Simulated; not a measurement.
# TaMoW under changes of volume

One of the cells (16.472 Å³/atom); the others are scaled copies at fixed shape and fractional positions:

```xyz
3
Lattice="0.0000 2.2861 6.7469 1.6019 0.0000 6.7469 1.6019 2.2861 0.0000" Properties=species:S:1:pos:R:3 pbc="T T T"
W     1.6019    2.2861    4.5351
Ta    1.6019    2.2861    8.9910
Mo    1.6019    2.2861   13.4613
```

The cell comes from a database or a generator and needn't be the stable form of this composition.

```yaml
Program: an electronic-structure code
Functional: r2SCAN
Potentials_or_basis: built-in PAW
Cutoff: "500 eV (not typed: the program's choice for these potentials)"
k_mesh: 10 × 10 × 10
Occupations: fermi-dirac, width 0.05 eV
Spin: no spin polarisation
```

```csv
volume (Å³/atom),energy over the lowest point (meV/atom),pressure (GPa),largest force (eV/Å)
15.484,?,?,?
15.813,16.36,10.0,0.112
16.143,2.24,3.9,0.066
16.472,0.00,-1.6,0.030
16.801,8.45,-6.5,0.047
17.131,26.52,-10.9,0.092
17.460,53.27,-14.9,0.132
```

What does the run at 15.484 Å³/atom give?

Energy over the lowest point 43.64 meV/atom; pressure 16.7 GPa; largest force 0.173 eV/Å.

Worked out: A Birch-Murnaghan fit of order 3 (a polynomial in V^(-2/3)) to the other rows has its minimum at 16.37 Å³/atom with B0 = V·E''(V) = 266 GPa and B' = 4.2 at fixed shape and positions, which overstates the stiffness. It gives 43.58 meV/atom at 15.484 Å³/atom, against the run's 43.64, and -dE/dV = 16.7 GPa, against 16.7.

Energies are extrapolated to zero smearing.

Caveats: the PAW data sets come from PBE, with cores solved anew for the run's functional, which leaves a small shift of forces and pressure.

Cost: 7 timed runs behind this (r2SCAN single point; inputs of 3 atoms) needed 33 to 51 s of wall time each (median 43 s), on 2 threads of Arm Neoverse N1. Launch command: `dft run input.yaml --threads 2 --pin off --max-ram 5632MiB --backend cpu --events-out ev --progress --plain --runs-dir out`. The hosts were shared, so the times are rough. The program was a development build.
